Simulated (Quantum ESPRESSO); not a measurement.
ZrH2:

```
Zr H
1.0
     0.00000    2.40923    2.40923
     2.40923    0.00000    2.40923
     2.40923    2.40923    0.00000
Zr H
1 2
Direct
  0.00000 0.00000 0.00000
  0.25000 0.25000 0.25000
  0.75000 0.75000 0.75000
```

The cell is a database's computed one.

| Item | Value |
| --- | --- |
| Program | Quantum ESPRESSO 7.5 |
| Task | single point |
| Functional | PBEsol |
| Potentials or basis | GBRV 1.5 PBEsol |
| Cutoff | 612 eV |
| Density cutoff | 4898 eV |
| k mesh | 10 × 10 × 10 |
| Occupations | fermi-dirac, width 0.05 eV |
| Spin | no spin polarisation |

On this cell: pressure -4.7 GPa; largest force zero by symmetry; band gap on the k mesh none (metal or under the smearing width).

The same run follows on a disturbed copy (atoms moved at random, drawn with an rms of 0.05 Å):

```
Zr H
1.0
     0.00000    2.40923    2.40923
     2.40923    0.00000    2.40923
     2.40923    2.40923    0.00000
Zr H
1 2
Direct
  0.00908 0.98906 0.99381
  0.24951 0.25506 0.25032
  0.75775 0.74957 0.73269
```

Q: What does the disturbed cell give?

A: The energy (extrapolated to zero smearing) moves by +3.4 meV/atom; pressure -4.6 GPa; largest force 0.297 eV/Å; band gap on the k mesh none (metal or under the smearing width).

Forces in eV/Å, atoms in the order of the input:
```
Zr   0.198 -0.159  0.154
H   -0.247  0.027 -0.062
H    0.049  0.132 -0.092
```

Stress tensor (GPa, compression positive):
```
-4.60  0.10 -0.37
 0.10 -4.60 -1.21
-0.37 -1.21 -4.60
```

Timing: of two timed runs behind this (PBEsol single point; inputs of 3 atoms), the shorter needed 6.8 s of wall time and the longer 40 s, on 2 MPI ranks of Arm Neoverse V2. Launch command of the longer: `OMP_NUM_THREADS=1 mpirun -n 2 pw.x -nk 2 -in pw.in > pw.out`. The hosts were shared with other jobs.
